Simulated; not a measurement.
Two states of MgCrF₆

```xyz
8
Lattice="2.5199 1.4549 4.3369 -2.5199 1.4549 4.3369 0.0000 -2.9097 4.3369" Properties=species:S:1:pos:R:3 pbc="T T T"
Cr    0.0000    0.0000    0.0000
F    -1.0332   -1.1930    7.6330
F     1.5497   -0.2982    7.6330
F    -0.5166    1.4912    7.6330
F     1.0332    1.1930    5.3778
F    -1.5497    0.2982    5.3778
F     0.5166   -1.4912    5.3778
Mg    0.0000    0.0000    6.5054
```

Level: r2SCAN, with U_eff = 1.31 eV on Cr d (all-electron-ortho-atomic projectors); 500 eV; 4×4×4 Γ-centred mesh; fermi-dirac occupations (width 0.0998 eV); the program, fixed geometry.

State A: Cr1 up (collinear spin). State B: no moments (no spin polarisation).

Question: Which state is lower, and how do they differ?

Answer: State A is lower by 261.3 meV an atom at zero smearing; in free energy at this smearing B lies +243.8 meV an atom from A.

```tsv
state	free energy (meV/atom)	largest moment in a small sphere (μB)	net moment (μB/cell)	gap on mesh (eV)	pressure (GPa)	largest force (eV/Å)
A	0.0	1.66	2.00	1.09	1.1	0.56
B	243.8	0.00	0.00	metal	0.5	0.64
```

Origin: a database entry at a rescaled volume. Caveats: the Fermi level lies in a narrow band between gaps, which spin or distortion may split; the k mesh is coarse if the cell is a metal.

Timing: of two timed runs behind this (inputs of 8 atoms), the shorter took 1.9 min of wall time and the longer 2.9 min, on one thread of Arm Neoverse V1. Launch command: `dft run input.yaml --threads 1 --pin off --max-ram 2560MiB --backend cpu --events-out ev --progress --plain --runs-dir out`. The hosts were shared with other jobs. The program was a development build.
